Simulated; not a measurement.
# CuPd (Skaergaardite) (Pm-3m): a series of runs

One crystal, CuPd (Skaergaardite), is run at these levels: PBEsol; tasks: single point.

Program: an electronic-structure code. These are calculated values, not measurements. Logs are shortened: lines on timing, memory, paths and dates and some standing lists are left out, and cuts for length are marked.

### Step 1. Starting point

Symmetry: Pm-3m, No. 221, cubic system. Conventional cell: a = 2.988 Å, b = 2.988 Å, c = 2.988 Å, α = 90.00°, β = 90.00°, γ = 90.00°. Pd (site symmetry m-3m) is surrounded by 8 Cu at 2.59 Å. Cu (site symmetry m-3m) has 8 Pd at 2.59 Å as nearest neighbours.

### Step 2. Single point, PBEsol, 12.54 Å³/atom (volume scaled by 0.94)

File input.yaml:

```yaml
crystal:
  lattice:
    - [2.9270032928, 0.0, 0.0]
    - [0.0, 2.9270032928, 0.0]
    - [0.0, 0.0, 2.9270032928]
  atoms:
    - { symbol: Pd, position: [0.5, 0.5, 0.5] }
    - { symbol: Cu, position: [0.0, 0.0, 0.0] }
kpoints:
  mp_grid: { grid: [9, 9, 9] }
scf:
  occupations: { method: fermi_dirac, width: 0.05 }
hamiltonian:
  xc: pbesol
  pseudopotentials: { kind: all_electron, lapw: { basis_error: 0.0005 } }
output:
  forces: true
  stress: true
  eigenvalues: true
```

Potentials or basis: all-electron LAPW, scalar-relativistic.

Launch:

```console
$ dft run input.yaml --threads 1 --pin off --max-ram 3072MiB --backend cpu --events-out ev --progress --plain --runs-dir out
```

Log:

```text
Warning: RAYON_NUM_THREADS=1 ignored (pool sized by the plan → 1); use --threads N
LAPW: plane waves up to 9.353 Å⁻¹, error target 5.0e-4 eV per atom; small_component_spin mean_spin; Cu in spheres of 1.251 Å, 19 of its electrons in bands, Dirac shells []; Pd in spheres of 1.283 Å, 28 of its electrons in bands, Dirac shells [] (how accurate: hamiltonian.pseudopotentials.lapw.basis_error, Limitations)
Engine: dft, aarch64-unknown-linux-gnu
Pseudopotentials: kind: all_electron
Pseudopotential: Pd, LAPW, valence charge 28, lapw/all_electron/scalar/gaussian/Pd, Koelling and Harmon's equation, gaussian nucleus
Pseudopotential: Cu, LAPW, valence charge 19, lapw/all_electron/scalar/gaussian/Cu, Koelling and Harmon's equation, gaussian nucleus
Functional definition: PBEsol
  exchange = pbesol_x
  correlation = pbesol_c
Crystal: 2 atoms, lattice volume = 25.077 Å³
Basis set: ecut = 333.2732425230974 eV, 341 PW (Γ), exchange–correlation at level 2
Bands: 29, of which v1, the nominal top of the filled ones, is band 24 counted from 1 (23 counted from 0)
Symmetry: 48 space group operations
Space group: Pm-3m (ITA 221), of the structure as read, at distance tolerance 2.9e-5 Å
k-points: 35 of 729
Non-local potential: Pd, projectors of the file, none
Non-local potential: Cu, projectors of the file, none
Initial density: superposition of atomic densities (chi_scale 0.1, normalization cell, long waves kept (reshape's long-wave potential 0.00 eV rms))
Initial wavefunctions: plane waves of lowest kinetic energy (no species holds an atomic orbital)
Functional: x = pbesol(κ = 0.804, μ = 0.12345679012345678), c = pbesol(β = 0.046)
iter 1 solved again at ethr=3.11e-3 eV; its pass at ethr=1.00e-1 eV (dr2=1.46e0 eV) is discarded
SCF iter   1: F=—  HF=-182240.625405 eV  |F-HF|=—  |Δ(HF+E_count)|=         —  Δρ=7.79e-2  dr2=1.46e0  ethr=3.11e-3  ⟨swp⟩=2.1  Hψ=6680  notcnv=0
preconditioner: auto → none  [metal: Δε(μ)=0.014 eV  Ē_g=11.866 eV  σ=0.050 eV  W_gap=0.07  n_scr=6 (ndim 8)  ℏωp=34.0 eV  f_vac=0.000  D(μ)=2.85/eV (n_scr^D=32)  sad-step TF]
iter 2 solved again at ethr=1.96e-5 eV; its pass at ethr=3.11e-3 eV (dr2=9.19e-3 eV) is discarded
SCF iter   2: F=—  HF=-182239.385133 eV  |F-HF|=—  |Δ(HF+E_count)|=    1.24e0  Δρ=1.11e-2  dr2=9.20e-3  ethr=1.96e-5  ⟨swp⟩=2.0  Hψ=5073  notcnv=0
SCF iter   3: F=—  HF=-182238.688316 eV  |F-HF|=—  |Δ(HF+E_count)|=   6.97e-1  Δρ=1.78e-2  dr2=7.69e-2  ethr=1.96e-5  ⟨swp⟩=3.0  Hψ=3442  notcnv=0
SCF iter   4: F=—  HF=-182238.617621 eV  |F-HF|=—  |Δ(HF+E_count)|=   7.07e-2  Δρ=1.36e-2  dr2=6.27e-2  ethr=1.96e-5  ⟨swp⟩=3.0  Hψ=3310  notcnv=0
SCF iter   5: F=—  HF=-182238.591892 eV  |F-HF|=—  |Δ(HF+E_count)|=         —  Δρ=4.93e-3  dr2=8.50e-3  ethr=1.96e-5  ⟨swp⟩=2.0  Hψ=2825  notcnv=0
the basis was enlarged: its passes take 79.9 KiB over the memory plan, 1 of 1 planned eigensolver slots
SCF iter   6: F=—  HF=-182238.588232 eV  |F-HF|=—  |Δ(HF+E_count)|=   3.66e-3  Δρ=8.49e-4  dr2=2.21e-4  ethr=1.81e-5  ⟨swp⟩=2.0  Hψ=2710  notcnv=0
SCF iter   7: F=—  HF=-182238.588186 eV  |F-HF|=—  |Δ(HF+E_count)|=   4.66e-5  Δρ=9.83e-5  dr2=1.48e-6  ethr=4.71e-7  ⟨swp⟩=2.0  Hψ=2880  notcnv=0
SCF iter   8: F=—  HF=-182238.588186 eV  |F-HF|=—  |Δ(HF+E_count)|=   3.08e-7  Δρ=1.81e-5  dr2=5.70e-8  ethr=3.15e-9  ⟨swp⟩=2.0  Hψ=2881  notcnv=0
SCF iter   9: F=-182238.588186 eV  HF=-182238.588186 eV  |F-HF|=5.06e-9  |Δ(HF+E_count)|=   1.45e-8  Δρ=2.44e-6  dr2=1.82e-9  ethr=1.21e-10  ⟨swp⟩=2.0  Hψ=2880  notcnv=0
SCF 1 converged in 9 iterations: F = -182238.588186 eV  dr2 = 1.82e-9
SCF converged after 9 iterations
Free energy (F): -182238.588186 eV
Harris-Foulkes:  -182238.588186 eV  (|F-HF|=5.06e-9)
Internal energy: -182238.574605 eV  (E = F + TS)
E sigma→0 (E₀):  -182238.581395 eV
Entropy (-TS):   -0.013581 eV (-6.791 meV/atom)
Fermi energy:    20.234221 eV
--- Per-component energies (eV) ---
  E_band       = -3446.494142
  E_kinetic    = 188985.756876
  E_xc         = -5660.416925
  E_electrostatic = -365563.914556  (all electrons and nuclei)
  E_smearing   = -0.013581  (= −TS)
  E_closure    = 0.000000  (closes the sum)
  E_atoms      = -182229.607671  (free atoms, spherical and without spin; not in F)
  Σ components = -182238.588186   (vs F -182238.588186, Δ=0.00e0)
  Basis errors (estimates in eV, not in F): energy 1.4e-4 per atom: plane waves 1.2e-4 (6.0e-5 summed), levels above the bands 1.2e-95, relativity 1.3e-8, radial functions 2.4e-5, core shells 4.7e-7; eigenvalues (radial functions only) 5.5e-7; not estimated: angular momenta, meshes, grids; target (lapw.basis_error) 5.0e-4; muffin-tin radii Cu 1.251 Å, Pd 1.283 Å
--- Forces (eV/Å), atoms counted from 1 ---
  atom   1  Pd    -0.00000000     0.00000000    -0.00000000
  atom   2  Cu    -0.00000000     0.00000000     0.00000000
  max |Σ_I F_I| component: 3.62e-30 eV/Å
--- Stress (GPa, compression-positive) ---
        7.202853      -0.000000       0.000000
       -0.000000       7.202853       0.000000
        0.000000       0.000000       7.202853
  P = ⅓ Tr σ = 7.2029 GPa (72.029 kbar)
--- Band table (eV; the first three rows and the last of 35) ---
  k-point 0: bands = ["-303.9496", "-303.9496", "-303.9496", "-303.9449", "-303.9449", "-91.2970", "-63.6228", "-48.8269", "-48.8269", "-48.8269", "-29.3343", "-29.3343", "-29.3343", "11.9360", "15.2635", "15.2635", "17.5913", "17.5913", "17.5913", "19.0578", "19.0578", "20.1289", "20.1289", "20.1289", "29.3756", "29.3756", "29.3756", "36.8043", "36.8043"]
  k-point 1: bands = ["-303.9496", "-303.9496", "-303.9496", "-303.9449", "-303.9449", "-91.2969", "-63.6219", "-48.8281", "-48.8268", "-48.8268", "-29.3483", "-29.3333", "-29.3333", "12.1851", "15.3661", "15.3946", "17.5884", "17.5884", "17.6590", "18.9486", "19.1010", "19.8876", "19.8876", "20.0531", "28.0332", "29.8958", "29.8958", "36.5799", "37.2349"]
  k-point 2: bands = ["-303.9496", "-303.9496", "-303.9496", "-303.9449", "-303.9449", "-91.2967", "-63.6196", "-48.8312", "-48.8265", "-48.8265", "-29.3836", "-29.3307", "-29.3307", "12.8976", "15.6616", "15.7240", "17.5970", "17.5970", "17.8537", "18.6349", "19.2196", "19.3250", "19.3250", "19.8380", "25.5523", "31.2852", "31.2852", "36.0358", "37.2625"]
  k-point 34: bands = ["-303.9496", "-303.9496", "-303.9496", "-303.9449", "-303.9449", "-91.2952", "-63.5996", "-48.8358", "-48.8357", "-48.8357", "-29.4266", "-29.4266", "-29.4266", "15.8673", "16.0061", "16.0061", "17.3777", "17.3777", "17.3895", "18.9372", "18.9372", "19.9667", "19.9667", "26.3563", "27.3154", "28.0517", "28.0517", "30.6176", "30.6176"]
```

Run time: 23 s. Hardware: 1 thread of Arm Neoverse N1, shared host; peak memory 0.34 GiB.

What came out:

```yaml
Free_energy: -182238.5882 eV
Pressure: 7.2 GPa
Band_gap_on_the_k_mesh: none (metal or under the smearing width)
```

### Step 3. Single point, PBEsol, 12.81 Å³/atom (volume scaled by 0.96)

Changes to input.yaml since step 2:

```diff
@@ -2,5 +2,5 @@
   lattice:
-    - [2.9270032928, 0.0, 0.0]
-    - [0.0, 2.9270032928, 0.0]
-    - [0.0, 0.0, 2.9270032928]
+    - [2.9476166712, 0.0, 0.0]
+    - [0.0, 2.9476166712, 0.0]
+    - [0.0, 0.0, 2.9476166712]
   atoms:
```

Potentials or basis: all-electron LAPW, scalar-relativistic.

Launch:

```console
$ dft run input.yaml --threads 1 --pin off --max-ram 3072MiB --backend cpu --events-out ev --progress --plain --runs-dir out
```

Wall time 22 s (1 thread of Arm Neoverse N1, shared host); peak memory 0.34 GiB.

The run converged. Its results:

```yaml
Free_energy: -182238.6046 eV
Pressure: 2.8 GPa
Band_gap_on_the_k_mesh: none (metal or under the smearing width)
```

### Step 4. Single point, PBEsol, 13.07 Å³/atom (volume scaled by 0.98)

Changes to input.yaml since step 3:

```diff
@@ -2,5 +2,5 @@
   lattice:
-    - [2.9476166712, 0.0, 0.0]
-    - [0.0, 2.9476166712, 0.0]
-    - [0.0, 0.0, 2.9476166712]
+    - [2.9679457045, 0.0, 0.0]
+    - [0.0, 2.9679457045, 0.0]
+    - [0.0, 0.0, 2.9679457045]
   atoms:
```

Launch:

```console
$ dft run input.yaml --threads 1 --pin off --max-ram 3072MiB --backend cpu --events-out ev --progress --plain --runs-dir out
```

Wall time 23 s (1 thread of Arm Neoverse N1, shared host); peak memory 0.34 GiB.

The run converged. Its results:

| Item | Value |
| --- | --- |
| Free energy | -182238.6072 eV |
| Pressure | -1.1 GPa |
| Band gap on the k mesh | none (metal or under the smearing width) |

### Step 5. Single point, PBEsol, 13.34 Å³/atom

Changes to input.yaml since step 4:

```diff
@@ -2,5 +2,5 @@
   lattice:
-    - [2.9679457045, 0.0, 0.0]
-    - [0.0, 2.9679457045, 0.0]
-    - [0.0, 0.0, 2.9679457045]
+    - [2.988, 0.0, 0.0]
+    - [0.0, 2.988, 0.0]
+    - [0.0, 0.0, 2.988]
   atoms:
```

Launch:

```console
$ dft run input.yaml --threads 1 --pin off --max-ram 3072MiB --backend cpu --events-out ev --progress --plain --runs-dir out
```

Wall time 23 s (1 thread of Arm Neoverse N1, shared host); peak memory 0.34 GiB.

Results (log left out):

```
Free energy            : -182238.5976 eV
Pressure               : -4.6 GPa
Band gap on the k mesh : none (metal or under the smearing width)
```

### Step 6. Single point, PBEsol, 13.61 Å³/atom (volume scaled by 1.02)

Changes to input.yaml since step 5:

```diff
@@ -2,5 +2,5 @@
   lattice:
-    - [2.988, 0.0, 0.0]
-    - [0.0, 2.988, 0.0]
-    - [0.0, 0.0, 2.988]
+    - [3.0077886562, 0.0, 0.0]
+    - [0.0, 3.0077886562, 0.0]
+    - [0.0, 0.0, 3.0077886562]
   atoms:
```

Potentials or basis: all-electron LAPW, scalar-relativistic.

Launch:

```console
$ dft run input.yaml --threads 1 --pin off --max-ram 3072MiB --backend cpu --events-out ev --progress --plain --runs-dir out
```

It took 24 s on 1 thread of Arm Neoverse N1, shared host; peak memory 0.34 GiB.

The run converged. Its results:

```yaml
Free_energy: -182238.5773 eV
Pressure: -7.6 GPa
Band_gap_on_the_k_mesh: none (metal or under the smearing width)
```

### Step 7. Single point, PBEsol, 13.87 Å³/atom (volume scaled by 1.04)

Changes to input.yaml since step 6:

```diff
@@ -2,5 +2,5 @@
   lattice:
-    - [3.0077886562, 0.0, 0.0]
-    - [0.0, 3.0077886562, 0.0]
-    - [0.0, 0.0, 3.0077886562]
+    - [3.0273202986, 0.0, 0.0]
+    - [0.0, 3.0273202986, 0.0]
+    - [0.0, 0.0, 3.0273202986]
   atoms:
```

Launch:

```console
$ dft run input.yaml --threads 1 --pin off --max-ram 3072MiB --backend cpu --events-out ev --progress --plain --runs-dir out
```

Run time: 25 s. Hardware: 1 thread of Arm Neoverse N1, shared host; peak memory 0.34 GiB.

The run converged. Its results:

- Free energy: -182238.5476 eV
- Pressure: -10.2 GPa
- Band gap on the k mesh: none (metal or under the smearing width)

### Step 8. Single point, PBEsol, 14.14 Å³/atom (volume scaled by 1.06)

Changes to input.yaml since step 7:

```diff
@@ -2,5 +2,5 @@
   lattice:
-    - [3.0273202986, 0.0, 0.0]
-    - [0.0, 3.0273202986, 0.0]
-    - [0.0, 0.0, 3.0273202986]
+    - [3.0466031134, 0.0, 0.0]
+    - [0.0, 3.0466031134, 0.0]
+    - [0.0, 0.0, 3.0466031134]
   atoms:
```

Launch:

```console
$ dft run input.yaml --threads 1 --pin off --max-ram 3072MiB --backend cpu --events-out ev --progress --plain --runs-dir out
```

It took 24 s on 1 thread of Arm Neoverse N1, shared host; peak memory 0.34 GiB.

The run converged. Its results:

```
Free energy            : -182238.5096 eV
Pressure               : -12.5 GPa
Band gap on the k mesh : none (metal or under the smearing width)
```
